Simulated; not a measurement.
## K₂CaC₂O₆: the gap from level to level

A database entry relaxed whole under r2SCAN at zero pressure (R-3m, No. 166):

```
K Ca C O
1.0
     2.69009    1.55312    6.00096
    -2.69009    1.55312    6.00096
     0.00000   -3.10625    6.00096
K Ca C O
2 1 2 6
Direct
  0.20871 0.20871 0.20871
  0.79129 0.79129 0.79129
  0.00000 0.00000 0.00000
  0.58748 0.58748 0.58748
  0.41252 0.41252 0.41252
  0.72525 0.31060 0.72525
  0.72525 0.72525 0.31060
  0.31060 0.72525 0.72525
  0.27475 0.68940 0.27475
  0.68940 0.27475 0.27475
  0.27475 0.27475 0.68940
```

Its volume is 13.68 Å³ an atom, -0.9 % against the entry's 13.80, a cell as deposited in COD (1984).

Single points on this cell with plane-wave PAW DFT (r2SCAN 500 eV, hybrids 420 eV; fermi-dirac occupations of width 0.020 eV; no moments): r2SCAN on a 6×6×6 Γ-centred mesh; HSE06 on a 4×4×4 Γ-centred mesh; PBE0 on a 4×4×4 Γ-centred mesh.

**Question.** How do gap, pressure and charges move from level to level?

**Answer.** The runs give:

```json
{"level": "r2SCAN", "gap (eV), or kind": "5.14", "pressure (GPa)": "0.0", "Bader charge of K (e)": "+0.87", "Bader charge of Ca (e)": "+1.65", "Bader charge of C (e)": "+2.34", "Bader charge of O (e)": "-1.34"}
{"level": "HSE06", "gap (eV), or kind": "6.34", "pressure (GPa)": "-0.2", "Bader charge of K (e)": "+0.87", "Bader charge of Ca (e)": "+1.67", "Bader charge of C (e)": "+2.35", "Bader charge of O (e)": "-1.35"}
{"level": "PBE0", "gap (eV), or kind": "7.11", "pressure (GPa)": "-0.3", "Bader charge of K (e)": "+0.87", "Bader charge of Ca (e)": "+1.67", "Bader charge of C (e)": "+2.35", "Bader charge of O (e)": "-1.35"}
```

Under r2SCAN the gap is 5.14 eV, over mesh and band path. HSE06 moves it by +1.21 eV and PBE0 by +1.97 eV; PBE0 keeps its exact exchange at long range, which widens the gap over HSE06's by 0.76 eV on their common mesh.

Caveats: the relaxation kept the start's symmetry; HSE06 is read on its mesh and at the zone's corners, PBE0 on its mesh alone; hybrid pressures are good to a few tenths of a GPa; pressure is positive in compression.

Timing: 4 timed runs behind this (inputs of 11 atoms) took 37 s to 2.9 min of wall time each, on 4 threads of Intel Xeon Platinum 8488C (Sapphire Rapids). Launch command: `dft run input.yaml --threads 4 --pin off --max-ram 10240MiB --backend cpu --events-out ev --progress --plain --runs-dir out`. The hosts were shared, and the program was a development build.
